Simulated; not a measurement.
# A run on MnGa$_{4}$ that went wrong

The input below was meant for crystalline MnGa$_{4}$, with PBEsol, plane waves and PAW.

```yaml
crystal:
  lattice:
    - [-2.77186439, 2.77186439, 2.77186439]
    - [2.77186439, -2.77186439, 2.77186439]
    - [2.77186439, 2.77186439, -2.77186439]
  atoms:
    - { symbol: Mn, position: [0.0, 0.0, 0.0], spin: 0.65 }
    - { symbol: Ga, position: [0.0, 0.0, 0.5] }
    - { symbol: Ga, position: [0.0, 0.5, 0.0] }
    - { symbol: Ga, position: [0.5, 0.0, 0.0] }
    - { symbol: Ga, position: [0.5, 0.5, 0.5] }
basis:
  ecutwfc: 420
kpoints:
  mp_grid: { grid: [10, 10, 10] }
hamiltonian:
  xc: pbesol
scf:
  occupations: { method: gaussian, width: 0.1 }
  max_iter: 1
output:
  forces: true
  stress: true
  eigenvalues: true
  populations: true
magnetization:
  spin_polarized: true
```

Command:

```bash
dft run input.yaml --threads 1 --pin off --max-ram 2560MiB --backend cpu --events-out ev --progress --plain --runs-dir out
```

From the log (HF is the Harris–Foulkes energy, dr2 the density residual in eV):

```text
Pseudopotential: Mn, paw, valence charge 15, recommended cutoff 420 eV (normal)
Pseudopotential: Ga, paw, valence charge 13, recommended cutoff 420 eV (normal)
Crystal: 5 atoms, lattice volume = 85.188 Å³
Basis set: ecut = 420 eV, 1601 PW (Γ), exchange–correlation on 72×72×72 points (8 copies of the dense FFT grid, shifted against one another)
Bands: 41, of which v1, the nominal top of the filled ones, is band 34 counted from 1 (33 counted from 0)
Symmetry: 48 space group operations
Space group: Im-3m (ITA 229), of the structure as read, at distance tolerance 4.4e-5 Å
k-points: 47 of 1000
PAW frozen core: Mn, regenerated for the run's functional, and the local potential with it (the file was generated under x = pbe(κ = 0.804, μ = 0.2195), c = pbe(β = 0.0667))
PAW frozen core: Ga, regenerated for the run's functional, and the local potential with it (the file was generated under x = pbe(κ = 0.804, μ = 0.2195), c = pbe(β = 0.0667))
Initial density: superposition of atomic densities
Starting moments: Σ|m| = 0.65 μB on 1 of 5 sites
SCF iter   1: HF=-18842.089865 eV  Δρ=2.86e-2 (↑2.86e-2 ↓2.49e-2) dr2=2.98e0  dr2_m=2.99e-2  M=0.460 μB ∫|m|=0.551 μB
spin=Collinear: Kerker preconditioning applied to the charge; magnetization (m = ρ↑ − ρ↓) channel mixes plain (no charge-response kernel on spin).
Error: did not converge after 1 iterations: dr2 = 2.98e0 (threshold 1.00e-7), under the density mixer `msr1`, which `scf.mixing.algorithm: auto` chose by the deck's other keys (type `scf.mixing.algorithm: msr1` to keep it); raise `scf.max_iter`, which need not help a stalled SCF …
```

Question: What is the cause?
A. Too few SCF iterations allowed
B. A Hubbard U on a shell that the atom lacks
C. A smearing wider than the gap allows
D. A charge on a gapped cell under fixed occupations
E. An atom left out of the cell, with fixed occupations

Answer: A. The limit came before the density residual met its threshold. The cure is a higher or no limit.

Mended input, as a difference (which also takes the starting moments of the reference run):

```diff
 crystal:
   atoms:
-    - { symbol: Mn, position: [0.0, 0.0, 0.0], spin: 0.65 }
+    - { symbol: Mn, position: [0.0, 0.0, 0.0], spin: 0.59 }
 scf:
-  max_iter: 1
```

The mended run converges, with a pressure of -1.85 GPa, site moments (μB) Mn +0.59.

Time of the mended run: 51 s on 1 thread of Intel(R) Xeon(R) Processor @ 2.50GHz (Skylake/Cascade Lake) (shared host), peak memory 0.57 GiB.